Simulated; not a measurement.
Structure: a 10-atom cell of KRb₂ScF₆ from a published structure, at its r2SCAN minimum. K is surrounded by 6 F at 2.55 Å; Rb is surrounded by 8 F at 2.87–3.16 Å; Sc is surrounded by 6 F at 2.02 Å; F is surrounded by 1 Sc at 2.02 Å and 1 K at 2.55 Å and 4 Rb at 3.16 Å; F is surrounded by 1 Sc at 2.02 Å and 1 K at 2.55 Å and 2 Rb at 2.87 Å.

Space group I4/m (No. 87). a = 6.298 Å, b = 6.298 Å, c = 9.147 Å, α = 90.00°, β = 90.00°, γ = 90.00°
```csv
atom,site,symmetry,x,y,z
K,2b,4/m..,0.5000,0.5000,0.0000
Rb,4d,-4..,0.5000,0.0000,0.2500
Sc,2a,4/m..,0.0000,0.0000,0.0000
F,4e,4..,0.0000,0.0000,0.2211
F,8h,m..,0.1621,0.2762,0.0000
```

4 runs of a PAW code on this cell differ in the functional (and in the settings that go with it). Levels are in eV from each run's valence top; v1 is the last filled band, c1 the first empty one.

Run A, mean stress +0.8 GPa (compression positive):
```tsv
point	v5	v3	v1	c1	c2	c3
Γ	-0.18	-0.14	-0.06	9.59	10.56	10.56
X	-0.26	-0.22	-0.04	10.62	10.69	10.71
P	-0.33	-0.10	-0.10	10.66	10.66	10.71
N	-0.34	-0.14	0.00	10.64	10.66	10.69
M	-0.24	-0.20	-0.03	10.65	10.68	10.68
S	-0.34	-0.20	-0.01	10.67	10.67	10.68
```

Run B, mean stress +0.9 GPa (compression positive):
```tsv
point	v5	v3	v1	c1	c2	c3
Γ	-0.19	-0.14	-0.06	8.82	9.76	9.76
X	-0.27	-0.22	-0.04	9.82	9.89	9.91
P	-0.33	-0.10	-0.10	9.86	9.86	9.91
N	-0.34	-0.14	0.00	9.84	9.86	9.89
M	-0.23	-0.20	-0.03	9.85	9.88	9.88
S	-0.34	-0.20	-0.01	9.87	9.87	9.88
```

Run C, mean stress +2.2 GPa (compression positive):
```tsv
point	v5	v3	v1	c1	c2	c3
Γ	-0.19	-0.13	-0.06	6.77	7.28	7.28
X	-0.27	-0.23	-0.04	7.32	7.38	7.41
P	-0.33	-0.11	-0.09	7.36	7.36	7.41
N	-0.34	-0.15	0.00	7.35	7.36	7.39
M	-0.24	-0.20	-0.03	7.35	7.38	7.38
S	-0.34	-0.21	-0.01	7.37	7.37	7.38
```

Run D, mean stress 0.0 GPa (compression positive):
```tsv
point	v5	v3	v1	c1	c2	c3
Γ	-0.19	-0.13	-0.06	7.55	7.95	7.95
X	-0.27	-0.22	-0.04	7.99	8.06	8.08
P	-0.32	-0.11	-0.09	8.03	8.03	8.08
N	-0.34	-0.14	0.00	8.02	8.03	8.06
M	-0.23	-0.20	-0.03	8.02	8.05	8.05
S	-0.34	-0.20	-0.01	8.04	8.04	8.05
```

**Question.** Match the runs to PBE, r2SCAN, HSE06, PBE0.

**Answer.** A is PBE0, B is HSE06, C is PBE, D is r2SCAN. In order of the gap: PBE 6.77, r2SCAN 7.55, HSE06 8.82, PBE0 9.59 eV. The stress vanishes for r2SCAN, which relaxed the cell.

No spin polarisation; the structure comes from an open crystallographic database, the properties from the calculation.

The program warns that its thresholds are loose for a hybrid's stress.

The meshes of the hybrids are coarse, so their gaps aren't converged to the digits shown.

Wall times with 10 atoms in the input: PBE band structure, 13 s on 2 threads; r2SCAN single point, 17 s on 2 threads; PBE relaxation, 52 s on 2 threads; r2SCAN relaxation, 63 s on 2 threads; PBE0 single point, 87 s on one NVIDIA H100 GPU, with 2 threads; HSE06 single point, 99 s on one NVIDIA H100 GPU, with 2 threads. They ran on 2 threads of AMD EPYC 7R13 (Zen 3), plus one NVIDIA H100 GPU for 2 of the runs. This isn't a like-for-like benchmark. The hosts were shared, so the times are rough. The program was a development build.
